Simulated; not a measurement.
Crystal: YTe.

```
Te Y
1.0
     0.00000    3.04000    3.04000
     3.04000    0.00000    3.04000
     3.04000    3.04000    0.00000
Te Y
1 1
Direct
  0.00000 0.00000 0.00000
  0.50000 0.50000 0.50000
```

Base run:

* Program: an electronic-structure code
* Functional: PBEsol
* Potentials or basis: built-in PAW
* Cutoff: 420 eV
* Density cutoff: 1680 eV
* k mesh: 8 × 8 × 8
* Occupations: fermi-dirac, width 0.05 eV
* Spin: no spin polarisation

Its results: band gap on the k mesh none (metal or under the smearing width); pressure 0.0 GPa.

Question: The run is repeated on the same cell with these changes: functional from PBEsol to r2SCAN; cutoff from 420 eV to 500 eV; density cutoff from 1680 eV to 2000 eV. What comes out?

Answer: Band gap on the k mesh none (metal or under the smearing width); pressure 3.1 GPa.

Caveats: the PAW data sets come from PBE, with cores solved anew for the run's functional, which leaves a small shift of forces and pressure.

Not every run made on this cell is shown here.

Wall time of the runs with 2 atoms in the input: PBEsol band structure, 2.8 s on 2 threads of Arm Neoverse V2; r2SCAN band structure, 9.6 s on 2 threads of Arm Neoverse V1. Each time covers all that its run computed. The hosts were shared, so the times are rough. The program was a development build.
